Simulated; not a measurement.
# All-electron card of BaHCl

```
Ba H Cl
1.0
     4.40800    0.00000    0.00000
     0.00000    4.40800    0.00000
     0.00000    0.00000    7.20200
Ba H Cl
2 2 2
Direct
  0.00000 0.50000 0.21500
  0.50000 0.00000 0.78500
  0.00000 0.00000 0.00000
  0.50000 0.50000 0.00000
  0.00000 0.50000 0.65000
  0.50000 0.00000 0.35000
```

Atoms are numbered in the order listed.

The cell is COD entry 9009159, as deposited and not checked against the literature; nothing was relaxed.

No spin–orbit coupling, which matters for the heavy atoms here.

All numbers are computed: DFT, PBE, all-electron LAPW, scalar-relativistic; DFT, PBE, PAW with the program's default frozen-core files, scalar-relativistic.

For LAPW: a Γ-centred 6×6×4 k mesh, Fermi–Dirac smearing of 0.02 eV, basis error target 0.5 meV/atom, no spin polarisation. PAW takes a cutoff of 420 eV at this cell. The runs share mesh, smearing and spin set-up. Values come from LAPW unless marked.

```yaml
Pressure_at_this_cell: 0.49 GPa
Band_gap: 3.28 eV, direct at Z (0, 0, 0.5)
Stress_xx_yy_zz_compression_positive: 0.27, 0.27, 0.91 GPa
Largest_force: 0.375 eV/Å on Ba1
Löwdin_charges_with_0.46_e_of_the_cell_spilling_out_of_the_atomic_basis_so_their_sizes_and_signs_hang_on_that_basis: Ba1 1.64, H3 -0.69, Cl5 -0.72 e
Bader_charges_from_the_PAW_run: Ba1 +1.48, H3 -0.68, Cl5 -0.80 e
Volume_per_atom: 157.4 bohr³
```

Timing: of two timed runs behind this (inputs of 6 atoms), the shorter took 15 s of wall time and the longer 17 s, on 2 threads (processor not recorded). The program was a development build.
